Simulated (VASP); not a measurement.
# RbCl (Pm-3m) in VASP: notebook, part 2 of 2

VASP 6.6.1. The steps go on from the part before.

### Step 4. Relaxation of cell and atoms, PBEsol

This run uses another cell than the first one, of 30.49 Å³/atom, 1.040 times its volume.

INCAR reads:

```
SYSTEM = RbCl
PREC     = Accurate       ! precision mode
ENCUT    = 600            ! plane-wave cutoff, eV
EDIFF    = 1E-7           ! SCF threshold, eV
ISMEAR   = 0              ! smearing method
SIGMA    = 0.02           ! smearing width, eV
LREAL    = .False.        ! projectors in reciprocal space
LASPH    = .True.         ! aspherical terms in the spheres
NELM     = 100            ! most SCF steps
ALGO     = Normal         ! electronic algorithm
ISIF     = 3              ! what is computed and relaxed
LWAVE    = .False.        ! write WAVECAR
LCHARG   = .False.        ! write CHGCAR
GGA      = PS             ! functional
IBRION   = 2              ! ionic algorithm
NSW      = 100            ! ionic steps
EDIFFG   = -0.005         ! ionic threshold
```

KPOINTS reads:

```
regular mesh
0
Gamma
  6 6 6
  0 0 0
```

POSCAR reads:

```
RbCl
1.0
    3.9359705100      0.0000000000      0.0000000000
    0.0000000000      3.9359705100      0.0000000000
    0.0000000000      0.0000000000      3.9359705100
Rb Cl
1 1
Direct
    0.0000000000      0.0000000000      0.0000000000
    0.5000000000      0.5000000000      0.5000000000
```

Potentials or basis: VASP PAW PBE potentials, release 64 (Rb_sv, Cl).

Started as:

```
> cat potpaw_PBE.64/Rb_sv/POTCAR potpaw_PBE.64/Cl/POTCAR > POTCAR
> mpirun -np 1 vasp_std > vasp.out
```

OUTCAR:

```text
SYSTEM = RbCl
   PREC = Accurate
   ENCUT = 600
   EDIFF = 1E-7
   ISMEAR = 0
   LREAL = .False.
   LASPH = .True.
   NELM = 100
   ISIF = 3
   GGA = PS
   IBRION = 2
   NSW = 100
   EDIFFG = -0.005

 ion  position               nearest neighbor table
   1  0.000  0.000  0.000-   2 3.41   2 3.41   2 3.41   2 3.41   2 3.41   2 3.41   2 3.41   2 3.41

   2  0.500  0.500  0.500-   1 3.41   1 3.41   1 3.41   1 3.41   1 3.41   1 3.41   1 3.41   1 3.41

  LATTYP: Found a simple cubic cell.
 ALAT       =     3.9359705100

  Lattice vectors:

 A1 = (   3.9359705100,   0.0000000000,   0.0000000000)
 A2 = (   0.0000000000,   3.9359705100,   0.0000000000)
 A3 = (   0.0000000000,   0.0000000000,   3.9359705100)

Analysis of symmetry for initial positions (statically):
=====================================================================
 Subroutine PRICEL returns:
 Original cell was already a primitive cell.

 Routine SETGRP: Setting up the symmetry group for a
 simple cubic supercell.

 Subroutine GETGRP returns: Found 48 space group operations
 (whereof 48 operations were pure point group operations)
 out of a pool of 48 trial point group operations.

[... 151 lines left out ...]
 number of electron      15.9999998 magnetization

 Free energy of the ion-electron system (eV)
  ---------------------------------------------------
  ext. energy  EPLUGINS =         0.00000000
  ---------------------------------------------------
  free energy    TOTEN  =        -6.82251864 eV

  energy without entropy =       -6.82251864  energy(sigma->0) =       -6.82251864

------------------------ aborting loop because EDIFF is reached ----------------------------------------

  FORCE on cell =-STRESS in cart. coord.  units (eV):
  Direction    XX          YY          ZZ          XY          YZ          ZX
  --------------------------------------------------------------------------------------
  -------------------------------------------------------------------------------------
  Total       -0.2397576     -0.2397576     -0.2397576     -0.0000000     -0.0000000      0.0000000
  in kB       -6.2998110     -6.2998110     -6.2998110     -0.0000000     -0.0000000      0.0000000
  external PRESSURE =      -6.2998110 kB  Pullay stress =       0.0000000 kB
[... 59 lines left out ...]
--------------------------------------- Ionic step        3  -------------------------------------------

 number of electron      16.0000000 magnetization

 Free energy of the ion-electron system (eV)
  ---------------------------------------------------
  ext. energy  EPLUGINS =         0.00000000
  ---------------------------------------------------
  free energy    TOTEN  =        -6.82671812 eV

  energy without entropy =       -6.82671812  energy(sigma->0) =       -6.82671812

 E-fermi :  -0.5602     XC(G=0):  -8.5149

 val. band max:       -0.6707801097   @ k =   0.5000   0.5000   0.0000
 cond. band min:       4.2456258621   @ k =   0.0000   0.0000   0.0000
 fundamental gap:      4.9164059718
 Fermi energy:        -0.5601589639

 k-point     1 :       0.0000    0.0000    0.0000
  band No.  band energies     occupation
      1     -25.1042      2.00000
      2     -13.0923      2.00000
      3      -9.0189      2.00000
      4      -9.0189      2.00000
      5      -9.0189      2.00000
      6      -0.7621      2.00000
      7      -0.7621      2.00000
      8      -0.7621      2.00000
      9       4.2456      0.00000
     10       5.4048      0.00000
     11       5.4048      0.00000
     12      10.3855      0.00000
[... 312 lines left out ...]
  FREE ENERGIE OF THE ION-ELECTRON SYSTEM (eV)
  ---------------------------------------------------
  free  energy   TOTEN  =        -6.8267181188 eV

  energy  without entropy=       -6.8267181188  energy(sigma->0) =       -6.82671812

 reached required accuracy - stopping structural energy minimisation
```

OSZICAR:

```text
N       E                     dE             d eps       ncg     rms          rms(c)
DAV:   1     0.971100440365E+02    0.97110E+02   -0.80576E+03   480   0.133E+03
DAV:   2    -0.164694702573E+01   -0.98757E+02   -0.93234E+02   708   0.213E+02
DAV:   3    -0.702737684263E+01   -0.53804E+01   -0.53558E+01   608   0.554E+01
[... 27 lines left out ...]
DAV:   5    -0.682670686545E+01   -0.32713E-04   -0.70287E-05   748   0.572E-02    0.275E-02
DAV:   6    -0.682671803513E+01   -0.11170E-04   -0.91945E-06   604   0.293E-02    0.720E-03
DAV:   7    -0.682671848853E+01   -0.45340E-06   -0.69219E-07   740   0.556E-03    0.352E-03
DAV:   8    -0.682671808007E+01    0.40846E-06   -0.56599E-08   344   0.206E-03    0.165E-04
DAV:   9    -0.682671811882E+01   -0.38751E-07   -0.72433E-09   288   0.722E-04
   3 F= -.68267181E+01 E0= -.68267181E+01  d E =-.419948E-02
```

It took 17 s on 1 thread of Intel Xeon Platinum 8488C (Sapphire Rapids), shared host; peak memory 0.18 GiB.

What came out:

```yaml
Free_energy: -6.8267 eV
Relaxed_volume: 29.50 Å³/atom
Relaxed_cell: a = 3.893 Å, b = 3.893 Å, c = 3.893 Å, α = 90.00°, β = 90.00°, γ = 90.00°
Space_group_after_relaxing_to_0.05_Å: Pm-3m (No. 221)
Energy_gained_by_relaxing: 2.1 meV/atom
Ionic_steps: 3
Pressure_after_relaxing: 0.0 GPa
Band_gap_on_the_k_mesh: 4.92 eV, indirect (least direct gap 5.01 eV)
```

The path:
```
step  energy change (eV)  largest force (eV/Å)  pressure (GPa)  volume (Å³)
   1              0.0000                0.0000           -0.63        60.98
   2             -0.0032                0.0000           -0.33        59.92
   3             -0.0042                0.0000           -0.03        59.00
```

Final structure:
```
Rb Cl
1.0
     3.89294    0.00000    0.00000
     0.00000    3.89294    0.00000
     0.00000    0.00000    3.89294
Rb Cl
1 1
Direct
  0.00000 0.00000 0.00000
  0.50000 0.50000 0.50000
```

Caveat: the PAW data sets were made with another functional, which shifts forces and pressure a little.

### Step 5. Overview

```tsv
task	cell	cutoff (eV)	smearing	gap on the mesh (eV)	pressure (GPa)
single point	Pm-3m, 29.32 Å³/atom	520	gaussian 0.05 eV	4.94	0.1
single point	Pm-3m, 29.32 Å³/atom	520	gaussian 0.02 eV	4.94	0.1
relaxation of cell and atoms	relaxed	600	gaussian 0.02 eV	4.92	0.0
```

Alike in all rows: level PBEsol; potentials or basis VASP PAW PBE potentials, release 64 (Rb_sv, Cl); no spin polarisation; k mesh 6 × 6 × 6.

Caveats: the PAW data sets were made with another functional, which shifts forces and pressure a little.

Total energies depend on the potentials used, so only differences within one code and one set of settings carry meaning.
